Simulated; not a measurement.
The system is CuGe2P3.

```
Ge Cu P
1.0
     3.86289    0.00000    0.00000
    -1.93144    3.34536    0.00000
     0.00000    0.00000    9.31995
Ge Cu P
2 1 3
Cartesian
  0.0000 2.2302 6.4582
  1.9314 1.1151 3.0462
  0.0000 0.0000 9.1340
  0.0000 2.2302 8.7313
  1.9314 1.1151 5.4651
  0.0000 0.0000 2.1150
```

The cell comes from a database or a generator and needn't be the stable form of this composition.

| Item | Value |
| --- | --- |
| Program | unnamed code |
| Task | single point |
| Functional | PBE |
| Potentials or basis | built-in PAW |
| Cutoff | 420 eV (not typed: the program's choice for these potentials) |
| k mesh | 8 × 8 × 3 |
| Occupations | fermi-dirac, width 0.05 eV |
| Spin | no spin polarisation |

On this cell: pressure 0.3 GPa; largest force 0.087 eV/Å; band gap on the k mesh none (metal or under the smearing width).

The same run follows on a disturbed copy (atoms moved at random, drawn with an rms of 0.05 Å):

```
Ge Cu P
1.0
     3.86289    0.00000    0.00000
    -1.93144    3.34536    0.00000
     0.00000    0.00000    9.31995
Ge Cu P
2 1 3
Direct
  0.32796 0.66110 0.69319
  0.66851 0.33512 0.32415
  0.99248 0.00505 0.98114
  0.32582 0.66210 0.93836
  0.66192 0.33279 0.58566
  0.01098 0.01367 0.22495
```

Question: What changes?

Answer: The energy (extrapolated to zero smearing) moves by +2.8 meV/atom; pressure 0.3 GPa; largest force 0.374 eV/Å; band gap on the k mesh none (metal or under the smearing width).

Forces on the atoms (eV/Å):
```
Ge  -0.063  0.106  0.037
Ge   0.090  0.291  0.216
Cu   0.137 -0.247 -0.005
P   -0.105  0.270 -0.161
P    0.065 -0.099 -0.102
P   -0.124 -0.321  0.015
```

Stress tensor (GPa, compression positive):
```
0.26 0.28 0.12
0.28 0.30 0.13
0.12 0.13 0.48
```

Time and hardware: of two timed runs behind this (PBE single point; inputs of 6 atoms), the shorter took 6.7 s of wall time and the longer 17 s, on 2 threads of Arm Neoverse V2. Launch command: `dft run input.yaml --threads 2 --pin off --max-ram 5120MiB --backend cpu --events-out ev --progress --plain --runs-dir out`. The hosts were shared, so the times are rough. The program was a development build.
